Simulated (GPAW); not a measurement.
# SiC (Moissanite 3C) (F-43m) in GPAW: further runs

Aim: see how the results for SiC (Moissanite 3C) move with the level of theory and the settings. Levels: PBE, PBEsol. Tasks: single point.

Program: GPAW 26.7.0. These are calculated values, not measurements. Logs are shortened: lines on timing, memory, paths and dates and some standing lists are left out, and cuts for length are marked. The log counts tension as positive stress, the text compression.

**What was measured.**

From “Insight into the structural, elastic and electronic properties of a new orthorhombic 6O-SiC polytype”, 2020, pmc:7200658, for a bulk crystal of SiC: band gap 2.4 eV (indirect).

The runs below are set against these values where they give the same quantity.

### 1 The crystal as given

It takes space group F-43m (No. 216, cubic). The conventional cell has a = 4.358 Å, b = 4.358 Å, c = 4.358 Å, α = 90.00°, β = 90.00°, γ = 90.00°. Si (site symmetry -43m) has 4 C at 1.89 Å as nearest neighbours. C (site symmetry -43m) is surrounded by 4 Si at 1.89 Å.

### 2 Single point, PBE

run.py

```python
import spglib
from ase import Atoms
from ase.dft.bandgap import bandgap
from ase.io import read, write
from ase.units import GPa
from gpaw import GPAW, PW

atoms = read('SiC.cif')
cell, positions, numbers = spglib.find_primitive(
    (atoms.cell[:], atoms.get_scaled_positions(), atoms.numbers), symprec=1e-4)
atoms = Atoms(numbers, cell=cell, scaled_positions=positions, pbc=True)

calc = GPAW(mode=PW(650),
            xc='PBE',
            kpts={'size': (8, 8, 8), 'gamma': True},
            occupations={'name': 'fermi-dirac', 'width': 0.01},
            nbands=11,
            convergence={'density': 1e-05, 'energy': 1e-05},
            maxiter=150,
            txt='gpaw.txt')
atoms.calc = calc
energy = atoms.get_potential_energy()
forces = atoms.get_forces()
stress = atoms.get_stress()
calc.write('gs.gpw')
write('result.traj', atoms)
print(f'Energy: {energy:.6f} eV')
print('Forces (eV/A):')
print(forces.round(4))
print('Stress (GPa):', (stress / GPa).round(3))
print('Fermi level:', round(calc.get_fermi_level(), 4), 'eV')
print(f'Gap: {bandgap(calc)[0]:.4f} eV, direct: {bandgap(calc, direct=True)[0]:.4f} eV')
```

SiC.cif

```cif
data_SiC
_cell_length_a 4.35800000
_cell_length_b 4.35800000
_cell_length_c 4.35800000
_cell_angle_alpha 90.00000000
_cell_angle_beta 90.00000000
_cell_angle_gamma 90.00000000
_space_group_name_H-M_alt 'F-43m'
_space_group_name_Hall 'F -4 2 3'
_space_group_IT_number 216
loop_
_space_group_symop_operation_xyz
'x,y,z'
'y,-x,-z'
'-x,-y,z'
'-y,x,-z'
'x,-y,-z'
'y,x,z'
'-x,y,-z'
'-y,-x,z'
'z,x,y'
'-z,y,-x'
'z,-x,-y'
'-z,-y,x'
'-z,x,-y'
'z,y,x'
'-z,-x,y'
'z,-y,-x'
'y,z,x'
'-x,-z,y'
'-y,z,-x'
'x,-z,-y'
'-y,-z,x'
'x,z,y'
'y,-z,-x'
'-x,z,-y'
'x,y+1/2,z+1/2'
'y,-x+1/2,-z+1/2'
'-x,-y+1/2,z+1/2'
'-y,x+1/2,-z+1/2'
'x,-y+1/2,-z+1/2'
'y,x+1/2,z+1/2'
'-x,y+1/2,-z+1/2'
'-y,-x+1/2,z+1/2'
'z,x+1/2,y+1/2'
'-z,y+1/2,-x+1/2'
'z,-x+1/2,-y+1/2'
'-z,-y+1/2,x+1/2'
'-z,x+1/2,-y+1/2'
'z,y+1/2,x+1/2'
'-z,-x+1/2,y+1/2'
'z,-y+1/2,-x+1/2'
'y,z+1/2,x+1/2'
'-x,-z+1/2,y+1/2'
'-y,z+1/2,-x+1/2'
'x,-z+1/2,-y+1/2'
'-y,-z+1/2,x+1/2'
'x,z+1/2,y+1/2'
'y,-z+1/2,-x+1/2'
'-x,z+1/2,-y+1/2'
'x+1/2,y,z+1/2'
'y+1/2,-x,-z+1/2'
'-x+1/2,-y,z+1/2'
'-y+1/2,x,-z+1/2'
'x+1/2,-y,-z+1/2'
'y+1/2,x,z+1/2'
'-x+1/2,y,-z+1/2'
'-y+1/2,-x,z+1/2'
'z+1/2,x,y+1/2'
'-z+1/2,y,-x+1/2'
'z+1/2,-x,-y+1/2'
'-z+1/2,-y,x+1/2'
'-z+1/2,x,-y+1/2'
'z+1/2,y,x+1/2'
'-z+1/2,-x,y+1/2'
'z+1/2,-y,-x+1/2'
'y+1/2,z,x+1/2'
'-x+1/2,-z,y+1/2'
'-y+1/2,z,-x+1/2'
'x+1/2,-z,-y+1/2'
'-y+1/2,-z,x+1/2'
'x+1/2,z,y+1/2'
'y+1/2,-z,-x+1/2'
'-x+1/2,z,-y+1/2'
'x+1/2,y+1/2,z'
'y+1/2,-x+1/2,-z'
'-x+1/2,-y+1/2,z'
'-y+1/2,x+1/2,-z'
'x+1/2,-y+1/2,-z'
'y+1/2,x+1/2,z'
'-x+1/2,y+1/2,-z'
'-y+1/2,-x+1/2,z'
'z+1/2,x+1/2,y'
'-z+1/2,y+1/2,-x'
'z+1/2,-x+1/2,-y'
'-z+1/2,-y+1/2,x'
'-z+1/2,x+1/2,-y'
'z+1/2,y+1/2,x'
'-z+1/2,-x+1/2,y'
'z+1/2,-y+1/2,-x'
'y+1/2,z+1/2,x'
'-x+1/2,-z+1/2,y'
'-y+1/2,z+1/2,-x'
'x+1/2,-z+1/2,-y'
'-y+1/2,-z+1/2,x'
'x+1/2,z+1/2,y'
'y+1/2,-z+1/2,-x'
'-x+1/2,z+1/2,-y'
loop_
_atom_site_label
_atom_site_type_symbol
_atom_site_symmetry_multiplicity
_atom_site_Wyckoff_symbol
_atom_site_fract_x
_atom_site_fract_y
_atom_site_fract_z
_atom_site_occupancy
Si1 Si 4 a 0.0000000000 0.0000000000 0.0000000000 1
C1 C 4 c 0.2500000000 0.2500000000 0.2500000000 1
```

Potentials or basis: GPAW PAW data sets (gpaw-data 1.2.1), pw.

The run is started by

```bash
> OMP_NUM_THREADS=1 python run.py
```

gpaw.txt:

```text
__  _  _
 | _ |_)|_||  |
 |__||  | ||/\| - 26.7.0

Input parameters:
  mode=PW(ecut=650.0),
  convergence={'density': 1e-05, 'energy': 1e-05},
  kpts=MonkhorstPack(size=(8, 8, 8), gamma=True),
  maxiter=150,
  nbands=11,
  occupations=Occupations(name='fermi-dirac', width=0.01),
  xc=XC(name='PBE')

Diagonalizing LCAO Hamiltonian
Converting LCAO to pw mode

           C
       Si

Atoms  # Å, Bohr magnetons
|   | symbol |        x |        y |        z |    initial magnetic moments |
|---|--------|----------|----------|----------|-----------------------------|
| 0 |     Si | 0.000000 | 0.000000 | 0.000000 | ( 0.0000,  0.0000,  0.0000) |
| 1 |      C | 1.089500 | 1.089500 | 1.089500 | ( 0.0000,  0.0000,  0.0000) |

Unit cell  # Å
| periodic |        x |        y |        z |  lengths |    angles |
|----------|----------|----------|----------|----------|-----------|
|      yes | 0.000000 | 2.179000 | 2.179000 | 3.081571 | 60.000000 |
|      yes | 2.179000 | 0.000000 | 2.179000 | 3.081571 | 60.000000 |
|      yes | 2.179000 | 2.179000 | 0.000000 | 3.081571 | 60.000000 |

Number of symmetries: 24
Symmetry operations  # r_c * U_cc + t_c -> r_c
|    | kind |            matrix            |
|----|------|------------------------------|
|  0 |  E   |  1, 0, 0,  0, 1, 0,  0, 0, 1 |
|  1 |  σ   |  1, 0, 0,  0, 0, 1,  0, 1, 0 |
|  2 |  σ   |  1, 0,-1,  0, 1,-1,  0, 0,-1 |
|  3 |  C3  |  1, 0,-1,  0, 0,-1,  0, 1,-1 |
|  4 |  C3  |  1,-1, 0,  0,-1, 1,  0,-1, 0 |
|  5 |  σ   |  1,-1, 0,  0,-1, 0,  0,-1, 1 |
|  6 |  σ   |  0, 1, 0,  1, 0, 0,  0, 0, 1 |
|  7 |  C3  |  0, 1, 0,  0, 0, 1,  1, 0, 0 |
|  8 |  C2  |  0, 1,-1,  1, 0,-1,  0, 0,-1 |
|  9 |  S4  |  0, 1,-1,  0, 0,-1,  1, 0,-1 |
| 10 |  C3  |  0, 0, 1,  1, 0, 0,  0, 1, 0 |
| 11 |  σ   |  0, 0, 1,  0, 1, 0,  1, 0, 0 |
| 12 |  S4  |  0, 0,-1,  1, 0,-1,  0, 1,-1 |
| 13 |  C3  |  0, 0,-1,  0, 1,-1,  1, 0,-1 |
| 14 |  S4  |  0,-1, 1,  1,-1, 0,  0,-1, 0 |
| 15 |  C2  |  0,-1, 1,  0,-1, 0,  1,-1, 0 |
| 16 |  C3  |  0,-1, 0,  1,-1, 0,  0,-1, 1 |
| 17 |  S4  |  0,-1, 0,  0,-1, 1,  1,-1, 0 |
| 18 |  S4  | -1, 1, 0, -1, 0, 1, -1, 0, 0 |
| 19 |  C3  | -1, 1, 0, -1, 0, 0, -1, 0, 1 |
| 20 |  C3  | -1, 0, 1, -1, 1, 0, -1, 0, 0 |
| 21 |  S4  | -1, 0, 1, -1, 0, 0, -1, 1, 0 |
| 22 |  σ   | -1, 0, 0, -1, 1, 0, -1, 0, 1 |
| 23 |  C2  | -1, 0, 0, -1, 0, 1, -1, 1, 0 |

BZ-sampling:
  Number of BZ points: 512
  Number of IBZ points: 29

  Monkhorst-Pack size: [8, 8, 8]
  Monkhorst-Pack shift: [0.0625, 0.0625, 0.0625]

K-points  # in reciprocal-cell coordinates
|     |                                coordinates |     weight |
|-----|--------------------------------------------|------------|
|   0 | (  0.00000000,   0.00000000,   0.00000000) | 0.00195312 |
|   1 | (  0.12500000,   0.12500000,   0.00000000) | 0.01171875 |
|   2 | (  0.12500000,   0.12500000,   0.12500000) | 0.01562500 |
|   3 | (  0.25000000,   0.12500000,   0.12500000) | 0.02343750 |
|   4 | (  0.25000000,   0.25000000,   0.00000000) | 0.01171875 |
|   5 | (  0.25000000,   0.25000000,   0.12500000) | 0.04687500 |
|   6 | (  0.25000000,   0.25000000,   0.25000000) | 0.01562500 |
|   7 | (  0.37500000,   0.25000000,  -0.37500000) | 0.04687500 |
|   8 | (  0.37500000,   0.25000000,   0.12500000) | 0.04687500 |
|   9 | (  0.37500000,   0.25000000,   0.25000000) | 0.04687500 |
| ... |                                            |            |
|  28 | (  0.50000000,   0.50000000,   0.50000000) | 0.00781250 |

Plane wave coefficients: 791
Cutoff: 650.0 eV

Spin-components: 1 (collinear spins)
Bands:           11
Projectors:      10
Spin-degeneracy: 2
Datatype:        complex128

Density:
  Valence electrons: 8.0
  Components: 1
  Grid points: [20 20 20]
  Charge: 0.0  # |e|

Potential:
  Grid points: [20 20 20]

species:
  Si:
    name:    Silicon
    Z:       14.0
    valence: 4
    core:    10
    charge:  0.0  # [|e|]
    compensation charges:
      type: gauss
      rc: 0.33  # [Å]
      lmax: 2
    cutoffs:
      filter: 1.86  # [Å]
      core: 2.06  # [Å]
    projectors
    | kind |    occ | energy [eV] | rcut [Å] |
    |------|--------|-------------|----------|
    |   3s |  2.000 |     -10.812 |    1.058 |
    |   3p |  2.000 |      -4.081 |    1.058 |
    |    s |        |      16.399 |    1.058 |
    |    p |        |      23.130 |    1.058 |
    |    d |        |       0.000 |    1.058 |

    Using partial waves for Si as LCAO basis

  C:
    name:    Carbon
    Z:       6.0
    valence: 4
    core:    2
    charge:  0.0  # [|e|]
    compensation charges:
      type: gauss
      rc: 0.20  # [Å]
      lmax: 2
    cutoffs:
      filter: 1.14  # [Å]
      core: 1.14  # [Å]
    projectors
    | kind |    occ | energy [eV] | rcut [Å] |
    |------|--------|-------------|----------|
    |   2s |  2.000 |     -13.751 |    0.635 |
    |   2p |  2.000 |      -5.284 |    0.635 |
    |    s |        |      13.461 |    0.635 |
    |    p |        |      21.927 |    0.635 |
    |    d |        |       0.000 |    0.635 |

    Using partial waves for C as LCAO basis

Reference energy: -8913.972366  # eV

eigensolver:
  PPCG
  Converge bands: occupied
  niter=2

density mixing:
  MSR1-Mixer
  Pratt-step length: 0.05
  Maximum mixing coefficient: 0.75
  Old densities: 10
  SVD Regularization: 0.005
  Good broyden scale: 1.0
  Trust region scale: 1.0
  Backstep threshold: 4.0
  History deletion threshold: 6.0
  Fourier metric: weight=20.0, sigma=0.015

occupation numbers:
  Fermi-Dirac:
    width: 0.0100  # eV

poisson solver:
  ecut: 5200.0  # eV

xc functional:
  name: PBE with 2 nearest neighbor stencil

convergence criteria:
- Maximum integral of absolute [dens]ity change: 1e-05 electrons / valence electron
- Maximum [total energy] change in last 3 cyles: 1e-05 eV / valence electron
- Maximum integral of absolute [eigenst]ate change: 4e-08 eV^2 / valence electron
maximum number of iterations: 150

SCF iterations
|iter     | |      energy | eigst |  dens |
|---------|-|-------------|-------|-------|
|iter:   1| |  -16.589968 | -0.15 |       |
|iter:   2| |  -16.214157 | -2.44 | -0.56 |
|iter:   3| |  -14.962791 | -0.95 | -0.61 |
|iter:   4| |  -14.968444 | -2.94 | -1.32 |
|iter:   5| |  -14.971744 | -3.49 | -1.69 |
|iter:   6| |  -14.971811 | -5.47 | -2.68 |
|iter:   7| |  -14.971816c| -6.66 | -3.26 |
|iter:   8| |  -14.971816c| -8.30c| -4.13 |
|iter:   9| |  -14.971816c| -8.51c| -5.07c|

Converged in 9 steps
Energy contributions relative to reference atoms: (reference = -8913.972366)

Energy contributions:
  Kinetic:          16.264483
  Coulomb:         -13.695671
  Zero:             -0.016213
  External:          0.000000
  Xc:              -17.524416
  Entropy:          -0.000000
  Spinorbit:         0.000000
  ----------------------------
  Free energy:     -14.971816
  Extrapolated:    -14.971816

dipole moment: (-10.756144, -10.756144, -10.756144)  # |e|*Ang

Fermi level: 9.347
Eigenvalues  # (at kpt = [0.000, 0.000, 0.000])
| band index |      eig [eV] | occ [0-2] |
|------------|---------------|-----------|
|          0 |        -7.164 |     2.000 |
|          1 |         8.250 |     2.000 |
|          2 |         8.250 |     2.000 |
|          3 |         8.250 |     2.000 |
|          4 |        14.511 |     0.000 |
|          5 |        15.550 |     0.000 |
|          6 |        15.550 |     0.000 |
|          7 |        15.550 |     0.000 |
|          8 |        22.762 |     0.000 |
|          9 |        22.762 |     0.000 |
|         10 |        24.741 |     0.000 |

Gap: 1.349 eV
Transition (v -> c):
  (s=0, k=0, n=3, [0.00, 0.00, 0.00]) -> (s=0, k=24, n=4, [0.50, 0.50, 0.00])
Direct/indirect transitions are different
Direct gap: 4.542 eV
Transition at: (s=0, k=24, n=3, [0.50, 0.50, 0.00])

Forces  # eV/Ang
|       x |        y |       z |
|---------|----------|---------|
| 0.00000 | -0.00000 | 0.00000 |  # Si   0
| 0.00000 |  0.00000 | 0.00000 |  # C    1

Stress tensor  # eV/Ang^3
|         x |         y |         z |
|-----------|-----------|-----------|
| -0.029125 | -0.000000 | -0.000000 |
| -0.000000 | -0.029125 |  0.000000 |
| -0.000000 |  0.000000 | -0.029125 |

# Writing to gs.gpw (mode='')
```

Run time: 5 s. Hardware: 1 thread of Intel Xeon Platinum 8488C (Sapphire Rapids), shared host; peak memory 0.14 GiB.

What came out:

| Property | Result |
| --- | --- |
| Free energy | -14.9718 eV |
| Pressure | 4.7 GPa |
| Band gap on the k mesh | 1.35 eV, indirect (least direct gap 4.54 eV) |

Levels at points of the mesh, in eV from the valence-band top:
```tsv
k point	band 1	band 2	band 3	band 4	band 5	band 6	band 7
(0.00, 0.00, 0.00)	-15.41	0.00	0.00	0.00	6.26	7.30	7.30
(0.50, 0.50, 0.00)	-10.40	-7.80	-3.19	-3.19	1.35	4.31	14.03
(0.50, 0.50, 0.50)	-11.84	-8.55	-1.05	-1.05	5.43	7.22	7.22
```

Caveat: the cutoff is short for stress and forces, so pressures can be off by a GPa or more.

### 3 Single point, PBEsol

Edit run.py of step 2 so:

```diff
@@ -1,3 +1 @@
-import spglib
-from ase import Atoms
 from ase.dft.bandgap import bandgap
@@ -5,11 +3,10 @@
 from ase.units import GPa
-from gpaw import GPAW, PW
+from gpaw import GPAW, PW, setup_paths
 
-atoms = read('SiC.cif')
-cell, positions, numbers = spglib.find_primitive(
-    (atoms.cell[:], atoms.get_scaled_positions(), atoms.numbers), symprec=1e-4)
-atoms = Atoms(numbers, cell=cell, scaled_positions=positions, pbc=True)
+setup_paths.insert(0, '.')
 
-calc = GPAW(mode=PW(650),
-            xc='PBE',
+atoms = read('POSCAR')
+
+calc = GPAW(mode=PW(550),
+            xc='PBEsol',
             kpts={'size': (8, 8, 8), 'gamma': True},
```

POSCAR

```
SiC
1.0
    0.0000000000      2.1790000000      2.1790000000
    2.1790000000      0.0000000000      2.1790000000
    2.1790000000      2.1790000000      0.0000000000
Si C
1 1
Direct
    0.0000000000      0.0000000000      0.0000000000
    0.7500000000      0.7500000000      0.7500000000
```

Potentials or basis: PAW data sets generated in the run's folder for this functional, pw.

The run is started by

```bash
> gpaw-setup -f PBEsol C Si
> OMP_NUM_THREADS=1 python run.py
```

Run time: 8.2 s. Hardware: 1 thread of Arm Neoverse V1, shared host; peak memory 0.13 GiB.

These settings aren't checked as converged: the numbers below hold their error.

Results:

- Free energy: -15.8524 eV
- Pressure: 1.2 GPa
- Band gap on the k mesh: 1.24 eV, indirect (least direct gap 4.45 eV)

Caveat: the cutoff is short for stress and forces, so pressures can be off by a GPa or more.

### 4 Single point, PBE (cell strained at random at fixed volume)

Edit run.py of step 3 so:

```diff
@@ -1,3 +1,4 @@
+from ase import Atoms
 from ase.dft.bandgap import bandgap
-from ase.io import read, write
+from ase.io import write
 from ase.units import GPa
@@ -7,6 +8,12 @@
 
-atoms = read('POSCAR')
+atoms = Atoms(['Si', 'C'],
+              cell=[[-0.055115, 2.182804, 2.132816],
+                    [2.142308, -0.061038, 2.138738],
+                    [2.132984, 2.179403, -0.051714]],
+              scaled_positions=[[0.0, 0.0, 0.0],
+                                [0.75, 0.75, 0.75]],
+              pbc=True)
 
 calc = GPAW(mode=PW(550),
-            xc='PBEsol',
+            xc='PBE',
             kpts={'size': (8, 8, 8), 'gamma': True},
```

Potentials or basis: PAW data sets generated in the run's folder for this functional, pw.

The run is started by

```bash
> gpaw-setup -f PBE C Si
> OMP_NUM_THREADS=1 python run.py
```

gpaw.txt:

```text
__  _  _
 | _ |_)|_||  |
 |__||  | ||/\| - 26.7.0

Input parameters:
  mode=PW(ecut=550.0),
  convergence={'density': 1e-05, 'energy': 1e-05},
  kpts=MonkhorstPack(size=(8, 8, 8), gamma=True),
  maxiter=150,
  nbands=11,
  occupations=Occupations(name='fermi-dirac', width=0.01),
  xc=XC(name='PBE')

Diagonalizing LCAO Hamiltonian
Converting LCAO to pw mode

                 C

       Si

Atoms  # Å, Bohr magnetons
|   | symbol |        x |        y |        z |    initial magnetic moments |
|---|--------|----------|----------|----------|-----------------------------|
| 0 |     Si | 0.000000 | 0.000000 | 0.000000 | ( 0.0000,  0.0000,  0.0000) |
| 1 |      C | 3.165133 | 3.225877 | 3.164880 | ( 0.0000,  0.0000,  0.0000) |

Unit cell  # Å
| periodic |         x |         y |         z |  lengths |    angles |
|----------|-----------|-----------|-----------|----------|-----------|
|      yes | -0.055115 |  2.182804 |  2.132816 | 3.052307 | 62.066442 |
|      yes |  2.142308 | -0.061038 |  2.138738 | 3.027773 | 60.886639 |
[... 155 lines left out ...]
  Xc:              -17.537176
  Entropy:          -0.000000
  Spinorbit:         0.000000
  ----------------------------
  Free energy:     -14.927026
  Extrapolated:    -14.927026

dipole moment: (-7.841056, -7.982055, -7.846120)  # |e|*Ang

Fermi level: 9.263
Eigenvalues  # (at kpt = [0.000, 0.000, 0.000])
| band index |      eig [eV] | occ [0-2] |
|------------|---------------|-----------|
|          0 |        -7.168 |     2.000 |
|          1 |         8.112 |     2.000 |
|          2 |         8.240 |     2.000 |
|          3 |         8.394 |     2.000 |
|          4 |        14.232 |     0.000 |
|          5 |        15.240 |     0.000 |
|          6 |        15.299 |     0.000 |
|          7 |        16.439 |     0.000 |
|          8 |        22.425 |     0.000 |
|          9 |        23.116 |     0.000 |
|         10 |        24.733 |     0.000 |

Gap: 1.101 eV
Transition (v -> c):
  (s=0, k=0, n=3, [0.00, 0.00, 0.00]) -> (s=0, k=255, n=4, [0.50, 0.50, 0.00])
Direct/indirect transitions are different
Direct gap: 4.282 eV
Transition at: (s=0, k=255, n=3, [0.50, 0.50, 0.00])

Forces  # eV/Ang
|        x |        y |        z |
|----------|----------|----------|
|  0.27669 |  0.24292 |  0.29941 |  # Si   0
| -0.27671 | -0.24293 | -0.29943 |  # C    1

Stress tensor  # eV/Ang^3
|         x |         y |         z |
|-----------|-----------|-----------|
| -0.042984 | -0.051642 | -0.039177 |
| -0.051642 | -0.008053 | -0.046629 |
| -0.039177 | -0.046629 | -0.045115 |

# Writing to gs.gpw (mode='')
```

stdout:

```text
Energy: -14.927026 eV
Forces (eV/A):
[[ 0.2767  0.2429  0.2994]
 [-0.2767 -0.2429 -0.2994]]
Stress (GPa): [-6.887 -1.29  -7.228 -7.471 -6.277 -8.274]
Fermi level: 9.2626 eV
Gap: 1.1015 eV, direct: 4.2822 eV
```

It took 51 s on 1 thread of Arm Neoverse V1, shared host; peak memory 0.18 GiB.

The run converged, but some of its settings lie outside the range that counts as converged, so its numbers aren't taken as properties of the crystal.

Results:

```yaml
Free_energy: -14.9270 eV
Pressure: 5.1 GPa
Largest_force: 0.475 eV/Å
Band_gap_on_the_k_mesh: 1.10 eV, indirect (least direct gap 4.28 eV)
```

Caveat: the cutoff is short for stress and forces, so pressures can be off by a GPa or more.

(Continued in part 2 of 2.)
